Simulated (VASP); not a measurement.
# Eu (Im-3m) in VASP: equation of state, part 2 of 2

VASP 6.6.1. Earlier steps stand in the parts before.

## (9) Equation of state, PBE, collinear spin, ferromagnetic start, 45.93 Å³/atom (volume scaled by 0.94)

The input, INCAR:

```
SYSTEM = Eu
ALGO = Normal
EDIFF = 1E-7
ENCUT = 520
GGA = PE
ISIF = 2
ISMEAR = -1
ISPIN = 2
LASPH = .TRUE.
LCHARG = .FALSE.
LMAXMIX = 6
LORBIT = 11
LREAL = .FALSE.
LWAVE = .FALSE.
MAGMOM = 7
NBANDS = 18
NELM = 150
PREC = Accurate
SIGMA = 0.05
```

The input, KPOINTS:

```
k-points
0
G
  8 8 8
  0 0 0
```

The input, POSCAR:

```
Eu
1.0
   -2.2559868084      2.2559868084      2.2559868084
    2.2559868084     -2.2559868084      2.2559868084
    2.2559868084      2.2559868084     -2.2559868084
Eu
1
Direct
    0.0000000000      0.0000000000      0.0000000000
```

Potentials or basis: VASP PAW PBE potentials, release 64 (Eu).

Started as:

```console
$ cat potpaw_PBE.64/Eu/POTCAR > POTCAR
$ mpirun -np 1 vasp_std > vasp.out
```

Wall time 46 s (1 thread of Intel Xeon 6975P-C (Granite Rapids), shared host); peak memory 0.21 GiB.

The run converged. Its results:

```yaml
Free_energy: -11.4280 eV
Pressure: -1.3 GPa
Band_gap_on_the_k_mesh: none (metal or under the smearing width)
Net_moment: 7.30 μB per cell
Site_moments: Eu +6.68 μB
Valence_electrons_inside_the_program's_atomic_spheres: Eu 14.72
```

Caveat: spin-orbit coupling is left out, which moves the levels of the heavy elements.

## (10) Equation of state, PBE, collinear spin, ferromagnetic start, 46.90 Å³/atom (volume scaled by 0.96)

The input, INCAR:

```
ALGO = Normal
EDIFF = 1E-7
ENCUT = 520
GGA = PE
ISIF = 2
ISMEAR = -1
ISPIN = 2
LASPH = True
LCHARG = False
LMAXMIX = 6
LORBIT = 11
LREAL = False
LWAVE = False
MAGMOM = 7
NBANDS = 18
NELM = 150
PREC = Accurate
SIGMA = 0.05
```

The input, KPOINTS:

```
k-points
0
Gamma
  8 8 8
```

The input, POSCAR:

```
Eu
1.0
   -2.2718745629      2.2718745629      2.2718745629
    2.2718745629     -2.2718745629      2.2718745629
    2.2718745629      2.2718745629     -2.2718745629
Eu
1
Direct
    0.0000000000      0.0000000000      0.0000000000
```

Started as:

```console
$ cat potpaw_PBE.64/Eu/POTCAR > POTCAR
$ mpirun -np 1 vasp_std > vasp.out
```

Wall time 55 s (1 thread of Intel Xeon 6975P-C (Granite Rapids), shared host); peak memory 0.22 GiB.

The run converged. Its results:

```
Free energy                                           : -11.4200 eV
Pressure                                              : -1.5 GPa
Band gap on the k mesh                                : none (metal or under the smearing width)
Net moment                                            : 7.32 μB per cell
Site moments                                          : Eu +6.69 μB
Valence electrons inside the program's atomic spheres : Eu 14.72
```

Caveat: spin-orbit coupling is left out, which moves the levels of the heavy elements.

## (11) Equation of state, PBE, collinear spin, ferromagnetic start, 47.88 Å³/atom (volume scaled by 0.98)

The input, INCAR:

```
PREC = Accurate ; ENCUT = 520
EDIFF = 1E-7 ; ISMEAR = -1
SIGMA = 0.05 ; LREAL = F
LASPH = T ; NELM = 100
ALGO = Normal ; ISIF = 2
LWAVE = F ; LCHARG = F
ISPIN = 2 ; MAGMOM = 7
LORBIT = 11 ; LMAXMIX = 6
GGA = PE ; NBANDS = 18
```

The input, KPOINTS:

```
regular mesh
0
Gamma
  8 8 8
```

The input, POSCAR:

```
Eu
1.0
   -2.2875431584      2.2875431584      2.2875431584
    2.2875431584     -2.2875431584      2.2875431584
    2.2875431584      2.2875431584     -2.2875431584
Eu
1
Direct
    0.0000000000      0.0000000000      0.0000000000
```

Started as:

```console
$ cat potpaw_PBE.64/Eu/POTCAR > POTCAR
$ mpirun -np 1 vasp_std > vasp.out
```

Run time: 57 s. Hardware: 1 thread of Intel Xeon 6975P-C (Granite Rapids), shared host; peak memory 0.21 GiB.

It converged, with:

```
Free energy                                           : -11.4109 eV
Pressure                                              : -1.7 GPa
Band gap on the k mesh                                : none (metal or under the smearing width)
Net moment                                            : 7.35 μB per cell
Site moments                                          : Eu +6.70 μB
Valence electrons inside the program's atomic spheres : Eu 14.72
```

Caveat: spin-orbit coupling is left out, which moves the levels of the heavy elements.

## (12) Equation of state, PBE, collinear spin, ferromagnetic start, 49.84 Å³/atom (volume scaled by 1.02)

The input, INCAR:

```
SYSTEM = Eu
PREC = Accurate
ENCUT = 520
EDIFF = 1E-7
ISMEAR = -1
SIGMA = 0.05
LREAL = .FALSE.
LASPH = .TRUE.
NELM = 120
ALGO = Normal
ISIF = 2
LWAVE = .FALSE.
LCHARG = .FALSE.
ISPIN = 2
MAGMOM = 7
LORBIT = 11
LMAXMIX = 6
GGA = PE
NBANDS = 18
```

The input, KPOINTS:

```
regular mesh
0
G
  8 8 8
  0 0 0
```

The input, POSCAR:

```
Eu
1.0
   -2.3182521001      2.3182521001      2.3182521001
    2.3182521001     -2.3182521001      2.3182521001
    2.3182521001      2.3182521001     -2.3182521001
Eu
1
Direct
    0.0000000000      0.0000000000      0.0000000000
```

Potentials or basis: VASP PAW PBE potentials, release 64 (Eu).

Started as:

```console
$ cat potpaw_PBE.64/Eu/POTCAR > POTCAR
$ mpirun -np 1 vasp_std > vasp.out
```

It took 66 s on 1 thread of Intel Xeon 6975P-C (Granite Rapids), shared host; peak memory 0.2 GiB.

It converged, with:

```yaml
Free_energy: -11.3896 eV
Pressure: -2.0 GPa
Band_gap_on_the_k_mesh: none (metal or under the smearing width)
Net_moment: 7.38 μB per cell
Site_moments: Eu +6.71 μB
Valence_electrons_inside_the_program's_atomic_spheres: Eu 14.72
```

Caveat: spin-orbit coupling is left out, which moves the levels of the heavy elements.

## (13) Equation of state, PBE, collinear spin, ferromagnetic start, 50.81 Å³/atom (volume scaled by 1.04)

The input, INCAR:

```
ALGO = Normal ; EDIFF = 1E-7
ENCUT = 520 ; GGA = PE
ISIF = 2 ; ISMEAR = -1
ISPIN = 2 ; LASPH = True
LCHARG = False ; LMAXMIX = 6
LORBIT = 11 ; LREAL = False
LWAVE = False ; MAGMOM = 7
NBANDS = 18 ; NELM = 120
PREC = Accurate ; SIGMA = 0.05
```

The input, KPOINTS:

```
k-points
0
Gamma
  8 8 8
```

The input, POSCAR:

```
Eu
1.0
   -2.3333061070      2.3333061070      2.3333061070
    2.3333061070     -2.3333061070      2.3333061070
    2.3333061070      2.3333061070     -2.3333061070
Eu
1
Direct
    0.0000000000      0.0000000000      0.0000000000
```

Started as:

```console
$ cat potpaw_PBE.64/Eu/POTCAR > POTCAR
$ mpirun -np 1 vasp_std > vasp.out
```

Run time: 62 s. Hardware: 1 thread of Intel Xeon 6975P-C (Granite Rapids), shared host; peak memory 0.2 GiB.

It converged, with:

```
Free energy                                           : -11.3776 eV
Pressure                                              : -2.1 GPa
Band gap on the k mesh                                : none (metal or under the smearing width)
Net moment                                            : 7.39 μB per cell
Site moments                                          : Eu +6.71 μB
Valence electrons inside the program's atomic spheres : Eu 14.71
```

Caveat: spin-orbit coupling is left out, which moves the levels of the heavy elements.

## (14) Equation of state, PBE, collinear spin, ferromagnetic start, 51.79 Å³/atom (volume scaled by 1.06)

The input, INCAR:

```
SYSTEM = Eu
PREC = Accurate ; ENCUT = 520
EDIFF = 1E-7 ; ISMEAR = -1
SIGMA = 0.05 ; LREAL = .FALSE.
LASPH = .TRUE. ; NELM = 100
ALGO = Normal ; ISIF = 2
LWAVE = .FALSE. ; LCHARG = .FALSE.
ISPIN = 2 ; MAGMOM = 7
LORBIT = 11 ; LMAXMIX = 6
GGA = PE ; NBANDS = 18
```

The input, KPOINTS:

```
regular mesh
0
G
  8 8 8
  0 0 0
```

The input, POSCAR:

```
Eu
1.0
   -2.3481683300      2.3481683300      2.3481683300
    2.3481683300     -2.3481683300      2.3481683300
    2.3481683300      2.3481683300     -2.3481683300
Eu
1
Direct
    0.0000000000      0.0000000000      0.0000000000
```

Started as:

```console
$ cat potpaw_PBE.64/Eu/POTCAR > POTCAR
$ mpirun -np 1 vasp_std > vasp.out
```

It took 64 s on 1 thread of Intel Xeon 6975P-C (Granite Rapids), shared host; peak memory 0.19 GiB.

Results (log left out):

| Property | Result |
| --- | --- |
| Free energy | -11.3647 eV |
| Pressure | -2.2 GPa |
| Band gap on the k mesh | none (metal or under the smearing width) |
| Net moment | 7.40 μB per cell |
| Site moments | Eu +6.71 μB |
| Valence electrons inside the program's atomic spheres | Eu 14.71 |

Caveat: spin-orbit coupling is left out, which moves the levels of the heavy elements.

## (15) Equation of state, PBE, collinear spin, ferromagnetic start

Potentials or basis: VASP PAW PBE potentials, release 64 (Eu).

This step only gathers the single runs of the series.

What came out:

| Property | Result |
| --- | --- |
| Equilibrium volume | outside the volumes run |

Energy against volume, from the lowest point:
```csv
volume (Å³/atom),energy (meV/atom)
45.927,0.00
46.904,8.30
47.882,17.60
48.859,27.77
49.836,38.95
50.813,51.00
51.790,63.85
```

Caveat: spin-orbit coupling is left out, which moves the levels of the heavy elements.
